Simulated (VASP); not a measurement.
Here is a VASP 6.6.1 calculation.

The input INCAR:

```
PREC = Accurate
ENCUT = 520
EDIFF = 1E-7
ISMEAR = -5
SIGMA = 0.05
LREAL = F
LASPH = T
NELM = 80
ALGO = Normal
ISIF = 2
LWAVE = F
LCHARG = F
LMAXMIX = 4
LDAU = T
LDAUTYPE = 2
LDAUL = 2 -1
LDAUU = 2 0
LDAUJ = 0 0
LDAUPRINT = 1
METAGGA = R2SCAN
LMIXTAU = T
LORBIT = 11
NEDOS = 2001
```

File KPOINTS:

```
Automatic mesh
0
Gamma
  5 5 5
```

POSCAR

```
AlPt3
1.0
    3.8899317400      0.0000000000      0.0000000000
    0.0000000000      3.8899317400      0.0000000000
    0.0000000000      0.0000000000      3.8899317400
Pt Al
3 1
Direct
    0.5000000000      0.0000000000      0.5000000000
    0.5000000000      0.5000000000      0.0000000000
    0.0000000000      0.5000000000      0.5000000000
    0.0000000000      0.0000000000      0.0000000000
```

Potentials or basis: VASP PAW PBE potentials, release 64 (Pt, Al).

The run is started by

```sh
$ cat potpaw_PBE.64/Pt/POTCAR potpaw_PBE.64/Al/POTCAR > POTCAR
$ mpirun -np 1 vasp_std > vasp.out
```

Predict the pressure.

-4.0 GPa.

Predict the band gap on the k mesh.

none (metal or under the smearing width).

Eigenvalues of the final occupation matrices:
| site | spin | trace | eigenvalues |
| --- | --- | --- | --- |
| site 1 d | 1 | 4.15 | 0.77 0.77 0.84 0.87 0.90 |
| site 1 d | 2 | 4.15 | 0.77 0.77 0.84 0.87 0.90 |
| site 2 d | 1 | 4.15 | 0.77 0.77 0.84 0.87 0.90 |
| site 2 d | 2 | 4.15 | 0.77 0.77 0.84 0.87 0.90 |
| site 3 d | 1 | 4.15 | 0.77 0.77 0.84 0.87 0.90 |
| site 3 d | 2 | 4.15 | 0.77 0.77 0.84 0.87 0.90 |

Caveat: the PAW data sets were made with another functional, which shifts forces and pressure a little; U without spin polarisation on a metal has little footing; the U is typed as a test and isn't derived for this compound; tetrahedron occupations give inexact forces and stress in metals. The run has no spin-orbit coupling, so splittings on Pt are missing.

The VASP run behind this (4 atoms in its input) took 1.7 min of wall time on one MPI rank of AMD EPYC 7R13 (Zen 3). The host was shared, so the time is rough.
